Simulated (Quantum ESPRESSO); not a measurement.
CaMn2P2:

```
Mn Ca P
1.0
     3.79455    0.00000    0.00000
    -1.89728    3.28618    0.00000
     0.00000    0.00000    6.78174
Mn Ca P
2 1 2
Direct
  0.66667 0.33333 0.38335
  0.33333 0.66667 0.61665
  0.00000 0.00000 0.00000
  0.33333 0.66667 0.28199
  0.66667 0.33333 0.71801
```

The cell is a database's computed one.

* Program: Quantum ESPRESSO 7.5
* Task: single point
* Functional: PBE
* Potentials or basis: SSSP 1.3 efficiency PBE
* Cutoff: 884 eV
* Density cutoff: 10612 eV
* k mesh: 8 × 8 × 4
* Occupations: fermi-dirac, width 0.05 eV
* Spin: collinear spin, ferromagnetic start
* Starting moments: [4.0, 4.0, 0.0, 0.0, 0.0] μB

On this cell: pressure -0.2 GPa; largest force 0.031 eV/Å; net moment 3.95 μB per cell; site moments Mn +1.90; Ca -0.00; P -0.08 μB; band gap on the k mesh none (metal or under the smearing width).

The same run follows on a disturbed copy (atoms moved at random, drawn with an rms of 0.05 Å):

```
Mn Ca P
1.0
     3.79455    0.00000    0.00000
    -1.89728    3.28618    0.00000
     0.00000    0.00000    6.78174
Mn Ca P
2 1 2
Cartesian
  1.9460 1.0719 2.6234
  0.0211 2.2412 4.1664
  -0.0786 -0.0541 0.0115
  0.0446 2.1586 1.8877
  1.8700 1.0467 4.8620
```

Problem. What does the disturbed cell give?

Solution. The energy (extrapolated to zero smearing) moves by +19.8 meV/atom; pressure 0.3 GPa; largest force 1.251 eV/Å; net moment 3.94 μB per cell; site moments Mn +1.91, +1.84; Ca -0.00; P -0.08 μB; band gap on the k mesh none (metal or under the smearing width).

Forces in eV/Å, atoms in the order of the input:
```
Mn  -0.164  0.057 -0.442
Mn  -0.317 -1.210  0.029
Ca   0.417  0.123 -0.142
P   -0.192  0.061  0.285
P    0.256  0.969  0.270
```

Stress tensor (GPa, compression positive):
```
-1.38 -0.20 -0.03
-0.20  1.50  0.41
-0.03  0.41  0.86
```

Caveats: only a ferromagnetic start was run, and an antiferromagnetic order may lie lower in energy.

Time and hardware: of two timed runs behind this (PBE single point; inputs of 5 atoms), the shorter took 4.5 min of wall time and the longer 18 min, on 2 MPI ranks of Arm Neoverse V1. Launch command of the longer: `OMP_NUM_THREADS=1 mpirun -n 2 pw.x -nk 2 -in pw.in > pw.out`. The hosts were shared with other jobs.
